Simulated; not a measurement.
Take a crystal in which Ag has been replaced by Zr on all its sites, with the cell rescaled by a rough guess (in some cases also distorted within its space group) and nothing relaxed:

```yaml
crystal:
  lattice:
    - [3.90156, 0.00000, 0.00000]
    - [0.00000, 3.90156, 0.00000]
    - [0.00000, 0.00000, 3.90156]
  atoms:
    - { symbol: Zr, position: [0.00000, 0.00000, 0.00000] }
    - { symbol: Br, position: [0.50000, 0.50000, 0.50000] }
```

These are results of DFT PBEsol, scalar-relativistic, plane waves, PAW, not measurements.

Settings: cutoff 420 eV, Γ-centred mesh 12×12×12 on the computed 2-atom cell, Gaussian smearing of 0.10 eV; no spin polarisation.

Problem. Will this cell want to expand or contract, and how hard?

Solution. The pressure is -13.8 GPa (positive in compression), so the cell would contract.

Problem. Is it a metal on this mesh?

Solution. Yes, a band crosses the Fermi level.

Problem. What is its energy against the elements in their standard states?

Solution. +0.441 eV/atom at this unrelaxed geometry, with the elements in the same functional.

Spin polarisation was left out, and a magnetic state may lie lower.

Cost: 3 timed runs behind this (inputs of 2 to 4 atoms) took 1.2 to 8 s of wall time each, on 1 to 4 threads (processor not recorded). For example: PBEsol single point, 3.3 s on one thread. The program was a development build.
